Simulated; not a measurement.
**PbI$_{2}$: levels and charges under dearer methods**

A database entry relaxed whole under PBEsol at zero pressure (P6_3mc, No. 186):

```
Pb I
1.0
     4.54099    0.00000    0.00000
    -2.27049    3.93261    0.00000
     0.00000    0.00000   14.19043
Pb I
2 4
Direct
  0.33333 0.66667 0.00001
  0.66667 0.33333 0.50001
  0.33333 0.66667 0.36873
  0.66667 0.33333 0.86873
  0.00000 0.00000 0.63125
  0.00000 0.00000 0.13125
```

Its volume is 42.24 Å³ an atom, +1.0 % against the entry's 41.84, which is old or was flagged in a check.

Single points on this cell with plane-wave PAW DFT (hybrids 420 eV; fermi-dirac occupations of width 0.020 eV; no moments): HSE06 on a 6×6×2 Γ-centred mesh; PBE0 on a 6×6×2 Γ-centred mesh. A PBEsol run on the same cell placed the band edges, to judge whether these meshes hold them.

Task: How do gap, pressure and charges move from level to level?

Result: The runs give:

| level | gap (eV), or kind | pressure (GPa) | Bader charge of Pb (e) | Bader charge of I (e) |
| --- | --- | --- | --- | --- |
| HSE06 | 2.97 | 1.2 | +1.02 | -0.51 |
| PBE0 | 3.61 | 1.2 | +1.03 | -0.51 |

PBE0 keeps its exact exchange at long range, where HSE06 screens it, and its gap is wider by 0.64 eV on their common mesh. Under PBEsol spin-orbit coupling moves the gap by -0.76 eV, which both lack.

Caveats: the relaxation kept the start's symmetry; HSE06 is read on its mesh and at the zone's corners, PBE0 on its mesh alone; hybrid pressures are good to a few tenths of a GPa; pressure is positive in compression.

Run times: 5 timed runs behind this (inputs of 6 atoms) took 40 s to 9.8 min of wall time each (median 3.6 min), on 2 threads of Arm Neoverse V2. Launch command: `dft run input.yaml --threads 2 --pin off --max-ram 5632MiB --backend cpu --events-out ev --progress --plain --runs-dir out`. The hosts were shared with other jobs. The program was a development build.
